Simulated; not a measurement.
## Ca2AlH10ClO8 — ³⁵Cl nuclear quadrupole resonance

Cell: a computed structure from the Materials Project (it need not be an observed phase).

```
CELL_PARAMETERS angstrom
4.95022 -2.89793 0.00000
4.95022 2.89793 0.00000
-3.36715 0.00000 15.95344
ATOMIC_POSITIONS crystal
Ca 0.34513 0.84765 0.53846
Ca 0.84765 0.34513 0.03846
Ca 0.65429 0.15360 0.46156
Ca 0.15360 0.65429 0.96156
Al 0.99972 0.50100 0.50001
Al 0.50100 0.99972 0.00001
H 0.38073 0.40059 0.61881
H 0.83897 0.88503 0.61808
H 0.90349 0.33036 0.61846
H 0.40059 0.38073 0.11881
H 0.33036 0.90349 0.11846
H 0.88503 0.83897 0.11808
H 0.61547 0.59634 0.38131
H 0.16245 0.11853 0.38097
H 0.10529 0.66143 0.38235
H 0.59634 0.61547 0.88131
H 0.66143 0.10529 0.88235
H 0.11853 0.16245 0.88097
H 0.49013 0.72390 0.72214
H 0.50402 0.99344 0.72220
H 0.99344 0.50402 0.22220
H 0.72390 0.49013 0.22214
H 0.77419 0.99648 0.27792
H 0.49153 0.00919 0.27769
H 0.99648 0.77419 0.77792
H 0.00919 0.49153 0.77769
Cl 0.74991 0.24737 0.74999
Cl 0.24737 0.74991 0.24999
O 0.33015 0.46629 0.56399
O 0.76999 0.83010 0.56344
O 0.96631 0.26763 0.56317
O 0.46629 0.33015 0.06399
O 0.26763 0.96631 0.06317
O 0.83010 0.76999 0.06344
O 0.66979 0.53470 0.43676
O 0.23055 0.17176 0.43604
O 0.03569 0.73197 0.43661
O 0.53470 0.66979 0.93676
O 0.73197 0.03569 0.93661
O 0.17176 0.23055 0.93604
O 0.40963 0.89079 0.69547
O 0.89079 0.40963 0.19547
O 0.60636 0.09010 0.30458
O 0.09010 0.60636 0.80458
```

Atom numbers follow the list; atoms alike are taken as one site, whose name carries the number of the first.

The numbers come from a DFT calculation (r2SCAN, plane waves and PAW, scalar-relativistic, 500 eV cutoff, Γ-centred 4×4×2 k-points, Fermi–Dirac smearing 0.02 eV).

³⁵Cl: I = 3/2, Q = -81.12 mb (year-2017 value). Static lattice, zero field.

Problem. At which frequencies do the ³⁵Cl NQR lines lie?

Solution. For I = 3/2 there is one line, ν = (|C_Q|/2)(1 + η²/3)^½.

| site | atoms | V_zz (10²¹ V/m²) | C_Q (MHz) | η | line frequencies (MHz) |
| --- | --- | --- | --- | --- | --- |
| Cl | 27, 28 | 4.34 | -8.52 | 0.62 | 4.52 |

Problem. And for ³⁷Cl (I = 3/2, Q = -63.93 mb) on Cl?

Solution. C_Q scales with Q to -6.71 MHz, with lines at 3.56 MHz.

The largest force is 0.6 eV/Å, so the atoms aren't at the calculated equilibrium and relaxing them would move these values.

The run took 3.5 min of wall time (3.5 min of CPU time) and 1.9 GiB at its peak, on 1 thread of Intel Xeon Platinum 8259CL CPU @ 2.50GHz (Skylake/Cascade Lake) (x86_64; 48 cores open to the job, memory cap 2.5 GiB, no GPU), a shared host with a load of 0.6 a core.
